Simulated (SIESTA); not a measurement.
Write an ASE script for SIESTA 5.4.2 that does the following.

* Task: single point
* Functional: PBEsol
* Potentials or basis: PseudoDojo 0.4 standard (PBEsol files)
* Basis: DZP (energy shift 0.003 Ry; two zetas on semicore shells)
* Grid cutoff: 800 Ry
* Energy shift: 0.003 Ry
* k mesh: 7 × 7 × 7
* Occupations: fermi-dirac, width 0.05 eV
* Spin: no spin polarisation

The structure of LaTe lies in LaTe.xyz:

```xyz
2
Lattice="0.0000000000 3.2180000000 3.2180000000 3.2180000000 0.0000000000 3.2180000000 3.2180000000 3.2180000000 0.0000000000" Properties=species:S:1:pos:R:3 pbc="T T T"
La     0.0000000000      0.0000000000      0.0000000000
Te     3.2180000000      3.2180000000      3.2180000000
```

The input as run:

run.py

```python
from ase.io import read
from ase.calculators.siesta import Siesta
from ase.units import Ry, GPa

atoms = read("LaTe.xyz")

fdf = {
    'SCFMustConverge': False,
    'OccupationFunction': 'FD',
    'ElectronicTemperature': '0.05 eV',
    'MaxSCFIterations': '120',
    'SCF.Mixer.Method': 'Pulay',
    'SCF.Mixer.Weight': '0.25',
    'SCF.Mixer.History': '8',
    'SCF.DM.Tolerance': '5.0e-05',
    'SCF.H.Tolerance': '1.0e-03 eV',
    'WriteForces': 'true',
    'Charge.Mulliken': 'end',
    'PAO.Basis': ['La.1 5', 'n=5 0 2', '  4.181 0.000', 'n=6 0 2', '  9.500 0.000', 'n=5 1 2', '  4.927 0.000', 'n=6 1 1', '  9.500', 'n=5 2 2', '  8.463 0.000', 'Te.2 4', 'n=5 0 2', '  5.613 0.000', 'n=5 1 2', '  7.253 0.000', 'n=4 2 2', '  3.260 0.000', 'n=5 2 1', '  7.253'],
}
calc = Siesta(
    label="LaTe",
    command="siesta < PREFIX.fdf > PREFIX.out",
    pseudo_path="pseudos",
    pseudo_qualifier="",
    xc=('GGA', 'PBEsol'),
    basis_set="DZP",
    mesh_cutoff=800 * Ry,
    energy_shift=0.003 * Ry,
    kpts=[7, 7, 7],
    spin="non-polarized",
    fdf_arguments=fdf,
)
atoms.calc = calc

print(f"energy = {atoms.get_potential_energy():.6f} eV")
free = atoms.get_potential_energy(force_consistent=True)
print(f"free energy = {free:.6f} eV")
print("forces (eV/A):")
print(atoms.get_forces(apply_constraint=False).round(6))
print("stress (GPa, Voigt order, tension positive):", (atoms.get_stress() / GPa).round(4))
```

Potentials or basis: PseudoDojo 0.4 standard (PBEsol files), DZP (energy shift 0.003 Ry; two zetas on semicore shells).

Command:

```console
$ python run.py
```

It gave:

```json
{"Pressure": "0.5 GPa", "Band gap on the k mesh": "none (metal or under the smearing width)"}
```

Caveat: the basis of atomic orbitals isn't converged, which shifts pressures, moduli and gaps.

Wall time 47 s on 1 thread of Arm Neoverse V2, on a shared host, peak memory 0.35 GiB.
